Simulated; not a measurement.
CdTe: moving Te off its site

CdTe, F-43m, a = 6.489 Å. The program: PBEsol, PAW, 420 eV, Γ-centred 8×8×8 mesh on 2 atoms, Gaussian smearing 0.05 eV; no spin polarisation.

```xyz
2
Lattice="0.0000 3.2447 3.2447 3.2447 0.0000 3.2447 3.2447 3.2447 0.0000" Properties=species:S:1:pos:R:3 pbc="T T T"
Cd    0.0000    0.0000    0.0000
Te    4.8670    4.8670    4.8670
```

Atom 2 (Te) moves by x along the unit vector (0.707, 0.707, 0.000), with its periodic images; all else is held. y is the free energy of the cell over the start, F the force along the path summed over the moved atoms. Symmetry makes y even in x.

```
  x (Å) y (meV) F (eV/Å)
-0.1000    22.01      0.44
-0.0500     5.48      0.22
 0.0000     0.00      0.00
 0.0125        ?         ?
 0.0250     1.37     -0.11
 0.0375     3.08     -0.16
 0.0625     8.56     -0.27
 0.0750    12.34     -0.33
 0.0875    16.82     -0.39
```

Question: Fit y = c2 x² + c4 x⁴ to the energies of the other rows, give the force constant, and predict energy and force of the missing row.

Answer: Least squares on the rows shown. y = 2186.0 x² + 1474.9 x⁴. The force constant is 2 c2 = 4.37 eV/Å² (for all images moving together, not for a lone atom). With two atoms in a cubic cell this is the optical mode at Γ without the LO field: ω = 521.5 √(2 c2/μ) = 141 cm⁻¹ for μ = 59.76 u. The force −dy/dx at the missing row is -0.05 eV/Å (computed -0.05). At x = 0.0125 the fit asked for gives 0.34 meV. The run gave 0.34 meV, the same to the digits shown.

Cost: 9 runs of about 0.76 core-minutes in all, on AMD EPYC 9R45 (Zen 5) (shared hosts).